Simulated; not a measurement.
**CdTe: frozen-core PAW against all-electron methods**

```xyz
4
Lattice="4.6333 0.0000 0.0000 -2.3166 4.0125 0.0000 0.0000 0.0000 7.6024" Properties=species:S:1:pos:R:3 pbc="T T T"
Cd    0.0000    2.6750    0.0028
Cd    2.3166    1.3375    3.8040
Te    0.0000    2.6750    2.8481
Te    2.3166    1.3375    6.6494
```

Atoms are numbered in the order listed.

Conventional cell: a = 4.633 Å, b = 4.633 Å, c = 7.602 Å, α = 90.00°, β = 90.00°, γ = 120.00°. Cd (atom 1) has 4 Te at 2.84 to 2.85 Å as nearest neighbours. Te (atom 3) has 4 Cd at 2.84 to 2.85 Å as nearest neighbours.

Structure from Materials Project entry mp-12779 (possibly hypothetical), not relaxed further.

No spin–orbit coupling, which matters for the heavy atoms here.

All numbers are computed: DFT, PBE, PAW with the program's default frozen-core files, scalar-relativistic; DFT, PBE, all-electron LAPW, scalar-relativistic.

For PAW: a Γ-centred 8×8×4 k mesh, Fermi–Dirac smearing of 0.01 eV, cutoff 420 eV, no spin polarisation. LAPW targets a basis error of 0.5 meV/atom. The runs share mesh, smearing and spin set-up. Plane-wave (PAW) pressures include the program's estimate of the Pulay term.

Stress and pressure are positive in compression.

Levels count from the top of the valence band.

PAW results:

```tsv
quantity	PAW
pressure (GPa)	0.97
band gap (eV)	0.694
highest filled level at Γ (eV)	0.000
lowest empty level at Γ (eV)	0.694
highest filled level at L (eV)	-1.288
lowest empty level at L (eV)	2.259
```

What does all-electron LAPW give for the same quantities?


```json
{"quantity": "pressure (GPa)", "LAPW": "0.98"}
{"quantity": "band gap (eV)", "LAPW": "0.694"}
{"quantity": "highest filled level at Γ (eV)", "LAPW": "0.000"}
{"quantity": "lowest empty level at Γ (eV)", "LAPW": "0.694"}
{"quantity": "highest filled level at L (eV)", "LAPW": "-1.288"}
{"quantity": "lowest empty level at L (eV)", "LAPW": "2.259"}
```

Timing: of two timed runs behind this (inputs of 4 atoms), the shorter took 63 s of wall time and the longer 3.1 min, on one thread (processor not recorded). The program was a development build.
